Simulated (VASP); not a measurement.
CaSi2: equation of state with PBE

The system is CaSi2.

```xyz
3
Lattice="3.8500 0.0000 0.0000 -1.9250 3.3342 0.0000 0.0000 0.0000 5.2000" Properties=species:S:1:pos:R:3 pbc="T T T"
Ca    0.0000    0.0000    0.0000
Si    1.9250    1.1114    3.1200
Si    0.0000    2.2228    2.0800
```

Measurements of this composition are mostly on another form, of space group No. 166.

```yaml
Program: VASP 6.6.1
Task: equation of state
Functional: PBE
Potentials_or_basis: VASP PAW PBE potentials, release 64 (Ca_sv, Si)
Cutoff: 520 eV
k_mesh: 8 × 8 × 5
Occupations: fermi-dirac, width 0.05 eV
Spin: no spin polarisation
Further_INCAR_settings: ALGO = Normal; EDIFF = 1e-07; NBANDS = 16
```

```yaml
Equilibrium_volume: 21.83 Å³/atom
Bulk_modulus_at_fixed_shape_and_positions: 64 GPa
Pressure_derivative_of_the_bulk_modulus: 4.2
```

Energy against volume, from the lowest point:
| volume (Å³/atom) | energy (meV/atom) |
| --- | --- |
| 20.915 | 8.23 |
| 21.360 | 2.10 |
| 21.805 | 0.00 |
| 22.250 | 1.53 |
| 22.695 | 6.33 |
| 23.140 | 14.07 |
| 23.585 | 24.45 |

All runs of the series together: 7.3 min on 1 thread of AMD EPYC 7R43 64-Core Processor (Zen 3), on a shared host.

Caveat: the cell was scaled at fixed shape and fractional positions, which overstates the stiffness of a crystal with free parameters, most of all of layers and chains.
